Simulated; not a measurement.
Here is a calculation.

The input input.yaml:

```yaml
crystal:
  lattice:
    - [3.184, 0.0, 0.0]
    - [0.0, 3.184, 0.0]
    - [0.0, 0.0, 3.184]
  atoms:
    - { symbol: Ru, position: [0.5, 0.5, 0.5] }
    - { symbol: Nb, position: [0.0, 0.0, 0.0] }
hamiltonian:
  xc: pbe
  pseudopotentials: { kind: paw }
kpoints:
  mp_grid: { grid: [8, 8, 8] }
scf:
  occupations: { method: gaussian, width: 0.023 }
output:
  forces: true
  stress: true
  eigenvalues: true
```

Potentials or basis: built-in PAW.

The run is started by

```console
$ dft run input.yaml --threads 2 --pin off --max-ram 5632MiB --backend cpu --events-out ev --progress --plain --runs-dir out
```

Task: Estimate the band gap on the k mesh.

Result: None (metal or under the smearing width).

Task: What does it give for the pressure?

Result: -2.2 GPa.

Cost: the PBE single point behind this (2 atoms in its input) took 0.71 s of wall time on 2 threads of Arm Neoverse V2, with a peak memory of 0.29 GiB. The host was shared, so the time is rough. The program was a development build.
